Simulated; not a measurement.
**ZrTiN2: equation of state with r2SCAN**

ZrTiN2:

```
CELL_PARAMETERS angstrom
3.15874 0.00000 0.00000
0.00000 3.15874 0.00000
0.00000 0.00000 4.45966
ATOMIC_POSITIONS crystal
Zr 0.00000 0.00000 0.00000
Ti 0.50000 0.50000 0.50000
N 0.50000 0.50000 0.00000
N 0.00000 0.00000 0.50000
```

The cell comes from a database or a generator and needn't be the stable form of this composition.

* Program: an electronic-structure code
* Task: equation of state
* Functional: r2SCAN
* Potentials or basis: built-in PAW
* Cutoff: 500 eV
* Density cutoff: 2000 eV
* k mesh: 8 × 8 × 6
* Occupations: fermi-dirac, width 0.05 eV
* Spin: no spin polarisation

- Equilibrium volume: 10.93 Å³/atom
- Bulk modulus at fixed shape and positions: 270 GPa
- Pressure derivative of the bulk modulus: 4.2

Energy against volume, from the lowest point:
| volume (Å³/atom) | energy (meV/atom) |
| --- | --- |
| 10.457 | 18.40 |
| 10.679 | 4.89 |
| 10.902 | 0.00 |
| 11.124 | 2.85 |
| 11.347 | 12.66 |
| 11.569 | 28.73 |
| 11.792 | 50.44 |

All runs of the series together: 38 s on 2 threads of Arm Neoverse V1, on a shared host.

Caveat: the cell was scaled at fixed shape and fractional positions, which overstates the stiffness of a crystal with free parameters, most of all of layers and chains; the PAW data sets were made with another functional, which shifts forces and pressure a little.
